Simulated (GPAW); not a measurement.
# LiPb in GPAW: convergence with plane-wave cutoff (eV)

Input of the first run (plane-wave cutoff (eV) 300); the others differ in this setting and in those tied to it:

The input run.py:

```python
from ase.dft.bandgap import bandgap
from ase.io import read, write
from ase.units import GPa
from gpaw import GPAW, PW

atoms = read('LiPb.xyz')

calc = GPAW(mode=PW(300),
            xc='LDA',
            kpts={'size': (6, 6, 6), 'gamma': True},
            occupations={'name': 'fermi-dirac', 'width': 0.05},
            nbands=16,
            convergence={'density': 1e-05, 'energy': 1e-05},
            maxiter=100,
            txt='gpaw.txt')
atoms.calc = calc
energy = atoms.get_potential_energy()
forces = atoms.get_forces()
stress = atoms.get_stress()
calc.write('gs.gpw')
write('result.traj', atoms)
print(f'Energy: {energy:.6f} eV')
print('Forces (eV/A):')
print(forces.round(4))
print('Stress (GPa):', (stress / GPa).round(3))
print('Fermi level:', round(calc.get_fermi_level(), 4), 'eV')
print(f'Gap: {bandgap(calc)[0]:.4f} eV, direct: {bandgap(calc, direct=True)[0]:.4f} eV')
```

The input LiPb.xyz:

```xyz
2
Lattice="2.4935000000 1.4396228962 2.0626666667 -2.4935000000 1.4396228962 2.0626666667 0.0000000000 -2.8792457924 2.0626666667" Properties=species:S:1:pos:R:3 pbc="T T T"
Pb     0.0000000000      0.0000000000      0.0000000000
Li     0.0000000000      0.0000000000      3.0940000001
```

Potentials or basis: the program's PAW data sets (release 1.2.1) made for this functional, pw.

Command:

```sh
$ OMP_NUM_THREADS=1 python run.py
```

Hardware: 1 thread of Arm Neoverse V1, on a shared host.

Task: The values tried are 300, 350, 400, 500, 600, 700, 800, 1000, 1200, loosest first. From which on does the energy stay within 1 meV/atom of the tightest run that finished?

Result: From 600 on.

```
plane-wave cutoff (eV)  energy less the tightest run, at zero smearing (meV/atom)  pressure (GPa)  SCF cycles  CPU time (s)  peak memory (GiB)
                   300                                                     272.69           -7.71           9           5.2               0.13
                   350                                                     124.70           -6.50           9           5.5               0.13
                   400                                                      44.39           -4.61           9           8.7               0.13
                   500                                                       2.92           -2.87           9           8.2               0.14
                   600                                                       0.41           -2.65           9            14               0.15
                   700                                                       0.32           -2.66           9            16               0.16
                   800                                                       0.14           -2.66           9            17               0.17
                  1000                                                       0.01           -2.65           9            24               0.19
                  1200                                                       0.00           -2.65           9            32               0.22
```

Against the tightest run, the pressure stays within 0.1 GPa from 600 on. The tightest run that finished is the yardstick and may itself not be fully converged.

The run has no spin-orbit coupling, so splittings on Pb are missing.
